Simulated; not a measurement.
The system is GdSi2Rh2.

```
Gd Rh Si
1.0
    -2.02712    2.02712    5.00637
     2.02712   -2.02712    5.00637
     2.02712    2.02712   -5.00637
Gd Rh Si
1 2 2
Direct
  0.00000 0.00000 0.00000
  0.25000 0.75000 0.50000
  0.75000 0.25000 0.50000
  0.37687 0.37687 0.00000
  0.62313 0.62313 0.00000
```

The cell is a database's computed one.

- Program: an electronic-structure code
- Task: relaxation of cell and atoms
- Functional: BLYP
- Potentials or basis: built-in PAW
- Cutoff: 420 eV (not typed: the program's choice for these potentials)
- k mesh: 9 × 9 × 9
- Occupations: fermi-dirac, width 0.05 eV
- Spin: collinear spin, ferromagnetic start
- Starting moments: [7.0, 0.6, 0.6, 0.0, 0.0] μB

At the start: volume 16.46 Å³/atom.

Problem. How do energy, volume and symmetry change on relaxing?

Solution. It ends after 6 steps and the volume is 17.48 Å³/atom (+6.2 %); space group I4/mmm (No. 139, to 0.05 Å); moment 7.07 μB per cell.

Step by step:
```tsv
step	energy change (eV)	largest force (eV/Å)	volume (Å³)
1	0.0000	0.3090	82.29
2	-0.1265	0.1361	88.53
3	-0.1382	0.0371	87.57
4	-0.1385	0.0143	87.39
5	-0.1385	0.0006	87.39
6	-0.1408	0.0001	87.39
```

Final structure:
```
CELL_PARAMETERS angstrom
-2.07348 2.07348 5.08150
2.07348 -2.07348 5.08150
2.07348 2.07348 -5.08150
ATOMIC_POSITIONS crystal
Gd 0.00000 0.00000 0.00000
Rh 0.25000 0.75000 0.50000
Rh 0.75000 0.25000 0.50000
Si 0.37616 0.37616 0.00000
Si 0.62384 0.62384 0.00000
```

Caveat: the plane-wave basis is chosen anew once the cell has moved, so the energies of steps on either side of that aren't comparable; without U or exact exchange the f levels are misplaced, which can shift volumes; the PAW data sets come from PBE, with cores solved anew for the run's functional, which leaves a small shift of forces and pressure.

The BLYP cell relaxation behind this (5 atoms in its input) took 1.9 min of wall time on 2 threads of Arm Neoverse V2, with a peak memory of 0.7 GiB. The command was `dft run input.yaml --threads 2 --pin off --max-ram 5632MiB --backend cpu --events-out ev --progress --plain --runs-dir out`. The host was shared, so the time is rough. The program was a development build.
